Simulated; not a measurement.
TlBr under changes of volume

One of the cells (31.522 Å³/atom); the others are scaled copies at fixed shape and fractional positions:

```
Tl Br
1.0
     3.98000    0.00000    0.00000
     0.00000    3.98000    0.00000
     0.00000    0.00000    3.98000
Tl Br
1 1
Direct
  0.00000 0.00000 0.00000
  0.50000 0.50000 0.50000
```

- Program: an electronic-structure code
- Functional: PBE
- Potentials or basis: built-in PAW
- Cutoff: 420 eV (not typed: the program's choice for these potentials)
- k mesh: 7 × 7 × 7
- Occupations: fermi-dirac, width 0.05 eV
- Spin: no spin polarisation

```csv
volume (Å³/atom),energy over the lowest point (meV/atom),pressure (GPa),gap on the mesh (eV)
29.631,31.10,3.1,2.20
30.262,20.37,2.4,2.23
30.892,12.21,1.8,2.26
31.522,6.34,1.2,2.29
32.153,2.48,0.7,2.32
32.783,?,?,?
33.414,0.00,-0.1,2.37
```

What does the run at 32.783 Å³/atom give?

Energy over the lowest point 0.44 meV/atom; pressure 0.3 GPa; gap on the mesh 2.35 eV.

Worked out: A Birch-Murnaghan fit of order 3 (a polynomial in V^(-2/3)) to the other rows has its minimum at 33.28 Å³/atom with B0 = V·E''(V) = 19.7 GPa and B' = 5.1. It gives 0.44 meV/atom at 32.783 Å³/atom, against the run's 0.44, and -dE/dV = 0.3 GPa, against 0.3. A straight line through the other rows of the gap, of slope 1.43 eV per unit of ln V (its deformation potential), gives 2.34 eV, against the run's 2.35.

Energies are extrapolated to zero smearing.

Caveats: odd divisions of the mesh miss points on the zone boundary, where band edges often lie, so the gap on the mesh can be too wide; spin-orbit coupling is left out, which as a rule narrows the gap of such compounds by several tenths of an eV.

A mesh can miss the band edges.

Run times: 7 timed runs behind this (PBE single point; inputs of 2 atoms) took 0.9 to 2.1 s of wall time each (median 1 s), on one thread of Intel Xeon at 2.3 GHz. Launch command: `dft run input.yaml --threads 1 --pin off --max-ram 3584MiB --backend cpu --events-out ev --progress --plain --runs-dir out`. The hosts were shared, and the program was a development build.
